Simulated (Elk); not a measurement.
The system is ZnS (Wurtzite-2H).

```
CELL_PARAMETERS angstrom
3.81100 0.00000 0.00000
-1.90550 3.30042 0.00000
0.00000 0.00000 6.23400
ATOMIC_POSITIONS crystal
Zn 0.66667 0.33333 0.50000
Zn 0.33333 0.66667 0.00000
S 0.66667 0.33333 0.88500
S 0.33333 0.66667 0.38500
```

Base run:

| Item | Value |
| --- | --- |
| Program | Elk 11.2.3 (patched build) |
| Functional | PBEsol |
| Potentials or basis | APW+lo |
| rgkmax | 8 |
| k mesh | 8 × 8 × 5 |
| Occupations | fermi-dirac, width 0.05 eV |
| Spin | no spin polarisation |

Its results: band gap on the k mesh 2.11 eV, direct.

Q: The run is repeated on the same cell with these changes: functional from PBEsol to TB-mBJ. What comes out?

A: Band gap on the k mesh 3.90 eV, direct.

Caveats: some core charge leaks from the spheres; this is a model potential without an energy functional, so only levels have meaning (some runs).

Wall times with 4 atoms in the input: PBEsol band structure, 59 s; TB-mBJ band structure, 5.4 min. They ran on 8 threads of Arm Neoverse V2. Launch command: `OMP_NUM_THREADS=8 elk`. Each time covers all that its run computed. The hosts were shared with other jobs.
